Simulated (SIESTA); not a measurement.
Bi2TeSe2 (Skippenite):

```xyz
5
Lattice="2.0915 1.2075 9.7123 -2.0915 1.2075 9.7123 0.0000 -2.4151 9.7123" Properties=species:S:1:pos:R:3 pbc="T T T"
Bi    0.0000    0.0000   17.5387
Bi    0.0000    0.0000   11.5983
Te    0.0000    0.0000    0.0000
Se    0.0000    0.0000   22.9716
Se    0.0000    0.0000    6.1654
```

| Property | Result |
| --- | --- |
| Program | SIESTA 5.4.2 |
| Task | single point |
| Functional | PBE |
| Potentials or basis | PseudoDojo 0.4 standard (PBE files) |
| Basis | DZP (energy shift 0.003 Ry; two zetas on semicore shells) |
| Grid cutoff | 500 Ry |
| Energy shift | 0.003 Ry |
| k mesh | 7 × 7 × 7 |
| Occupations | fermi-dirac, width 0.05 eV |
| Spin | no spin polarisation |

On this cell: pressure 6.2 GPa; largest force 1.664 eV/Å; band gap on the k mesh 0.49 eV, direct.

The same run follows on a disturbed copy (atoms moved at random, drawn with an rms of 0.05 Å):

```
Bi Te Se
1.0
     2.09150    1.20753    9.71233
    -2.09150    1.20753    9.71233
     0.00000   -2.41506    9.71233
Bi Te Se
2 1 2
Direct
  0.60885 0.58687 0.61033
  0.39785 0.39883 0.39686
  0.00654 0.99197 0.00597
  0.79239 0.78605 0.78271
  0.23706 0.21077 0.19143
```

What changes?

The energy moves by +7.8 meV/atom; pressure 7.0 GPa; largest force 1.698 eV/Å; band gap on the k mesh 0.53 eV, direct.

Forces in eV/Å, atoms in the order of the input:
```
Bi  -0.028  0.316 -1.226
Bi   0.119 -0.090  1.692
Te  -0.046  0.188 -0.437
Se  -0.003  0.000  0.024
Se  -0.042 -0.414 -0.054
```

Stress tensor (GPa, compression positive):
```
 6.47 -0.27  0.41
-0.27  7.02  0.64
 0.41  0.64  7.45
```

Caveats: spin-orbit coupling is left out, which as a rule narrows the gap of such compounds by several tenths of an eV; an odd mesh through Γ misses points on the zone boundary, where band edges often lie; the basis of atomic orbitals isn't converged, which shifts pressures, moduli and gaps; forces of over 1 eV/Å show positions far from the minimum, so gaps and moduli don't describe the material at rest (some runs).

Of two timed runs behind this (PBE single point; inputs of 5 atoms), the shorter took 6.5 min of wall time and the longer 6.7 min, on one thread of Arm Neoverse V2. Launch command: `siesta < Bi2TeSe2.fdf > Bi2TeSe2.out 2>&1`. The hosts were shared with other jobs, which can slow a run.
